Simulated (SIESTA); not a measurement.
Crystal: MgF2.

```
Mg F
1.0
     3.24485    0.00000    0.00000
     0.00000    1.41536    3.49563
     0.00000   -1.41536    3.49563
Mg F
1 2
Direct
  0.50000 0.98712 0.98712
  0.50000 0.70012 0.70012
  0.00000 0.43776 0.43776
```

The cell comes from a database or a generator and needn't be the stable form of this composition.

```yaml
Program: SIESTA 5.4.2
Task: single point
Functional: PBE
Potentials_or_basis: PseudoDojo 0.4 standard (PBE files)
Basis: DZP (energy shift 0.002 Ry)
Grid_cutoff: 800 Ry
Energy_shift: 0.002 Ry
k_mesh: 8 × 10 × 10
Occupations: fermi-dirac, width 0.05 eV
Spin: no spin polarisation
```

On this cell: pressure 2.1 GPa; largest force 0.109 eV/Å; band gap on the k mesh 5.35 eV, indirect (least direct gap 5.92 eV).

The same run follows on a disturbed copy (atoms moved at random, drawn with an rms of 0.05 Å):

```
Mg F
1.0
     3.24485    0.00000    0.00000
     0.00000    1.41536    3.49563
     0.00000   -1.41536    3.49563
Mg F
1 2
Cartesian
  1.6709 0.0499 6.8711
  1.6084 0.0089 4.8796
  -0.0188 -0.0146 3.0442
```

Question: What does the disturbed cell give?

Answer: The energy moves by +4.2 meV/atom; pressure 2.5 GPa; largest force 0.347 eV/Å; band gap on the k mesh 5.36 eV, indirect (least direct gap 5.91 eV).

Forces on the atoms (eV/Å):
```
Mg  -0.138 -0.237  0.212
F   -0.012  0.106 -0.084
F    0.149  0.130 -0.126
```

Stress tensor (GPa, compression positive):
```
 1.25  0.52 -0.20
 0.52  4.38  1.15
-0.20  1.15  1.91
```

Caveats: semicore shells carry a single zeta, which can move pressures by several GPa and volumes by a few percent; the basis of atomic orbitals isn't converged, which shifts pressures, moduli and gaps.

A k mesh can miss the band edges.

Time and hardware: of two timed runs behind this (PBE single point; inputs of 3 atoms), the shorter took 94 s of wall time and the longer 95 s, on one thread of Intel Xeon Platinum 8259CL (Skylake/Cascade Lake). Launch command of the longer: `siesta MgF2.fdf > MgF2.out 2>&1`. The hosts were shared with other jobs, which can slow a run.
